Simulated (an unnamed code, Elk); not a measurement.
ZnPt: a sweep of one setting

```
Zn Pt
1.0
     2.86400    0.00000    0.00000
     0.00000    2.86400    0.00000
     0.00000    0.00000    3.51000
Zn Pt
1 1
Direct
  0.50000 0.50000 0.50000
  0.00000 0.00000 0.00000
```

Atom numbers follow the list: Zn1, Pt2.

The cell is COD entry 1522602, as deposited and not checked against the literature; nothing was relaxed.

Spin–orbit coupling is left out, though it moves levels of the heavy atoms by tenths of an eV or more.

Sphere radii of the base run: Zn 2.14, Pt 2.49 bohr.

These are results of Elk 11.2.3 with local patches, DFT, PBE, all-electron APW+lo, Dirac cores, scalar-relativistic bands, not measurements.

Sampling and basis: a Γ-centred 11×11×9 k mesh, Fermi–Dirac smearing of 0.0272 eV, R·Kmax = 8 on the mean sphere radius, lmax = 10, no spin polarisation; the unnamed code's LAPW agrees with Elk's plain run of this crystal in finding no gap (where the two part, Elk's levels and gaps are left out). One setting is then changed at a time.

The energy still moves near the base value, so the base itself isn't converged in absolute energy; differences converge sooner.

```csv
rgkmax,free energy less the base's (meV/atom),Vzz Pt2 (10²¹ V/m²),Zn1 1s below the Fermi level (eV),charge in the sphere of Zn1 (e),loops,basis size at Γ
8.0 (base),0.0,19.60,9519.97,28.441,19,195
4,11549,11.13,9517.83,28.346,16,79
9,-74.3,19.63,9519.99,28.445,20,265
10,-92.0,19.63,9519.99,28.446,19,329
6.5,649,19.48,9519.84,28.415,16,141
7.5,98.8,19.56,9519.95,28.436,18,175
```

Wall-clock times with 2 atoms in the input: unnamed code, 74 s, on one thread of Arm Neoverse N1 or Intel Xeon 6975P-C (Granite Rapids), where recorded. Some hosts were shared, so the times are rough. The unnamed code was a development build.
